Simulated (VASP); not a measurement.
TiPbO3, 5 atoms in the cell. The structure is tetragonal, space group P4mm (No. 99). Conventional cell: a = 3.880 Å, b = 3.880 Å, c = 4.286 Å, α = 90.00°, β = 90.00°, γ = 90.00°. Pb (site symmetry 4mm) has 8 O at 2.51 to 2.80 Å as nearest neighbours. Ti (site symmetry 4mm) has 5 O at 1.77 to 1.98 Å as nearest neighbours. O (site symmetry 4mm) has 1 Ti at 1.77 Å as nearest neighbours. O (site symmetry 2mm) has 2 Ti at 1.98 Å as nearest neighbours. The cell is a database's computed one.

```yaml
Program: VASP 6.6.1
Task: atomic charges
Functional: r2SCAN
Dispersion: D4
Potentials_or_basis: VASP PAW PBE potentials, release 64 (Pb, Ti, O)
Cutoff: 500 eV
k_mesh: 5 × 5 × 5
Occupations: fermi-dirac, width 0.02 eV
Spin: spin-orbit coupling, no magnetisation
Hubbard_terms: Ti d U = 2 eV, J = 0.5 eV
LDAUTYPE: 1
Hund's_J: 0.5
Further_INCAR_settings: ALGO = Normal; EDIFF = 1e-06
```

Potentials or basis: VASP PAW PBE potentials, release 64 (Pb, Ti, O).

The run is started by

```bash
$ cat potpaw_PBE.64/Pb/POTCAR potpaw_PBE.64/Ti/POTCAR potpaw_PBE.64/O/POTCAR > POTCAR
$ mpirun -np 1 vasp_ncl > vasp.out
```

Hardware: 1 thread of Intel(R) Xeon(R) 6975P-C (Granite Rapids) (shared host).

Problem. Estimate the wall time of this run.

Solution. Run time: 6 min on 1 thread of Intel(R) Xeon(R) 6975P-C (Granite Rapids) (shared host), peak memory 0.38 GiB. Counts: scf iterations 20, k points 30.
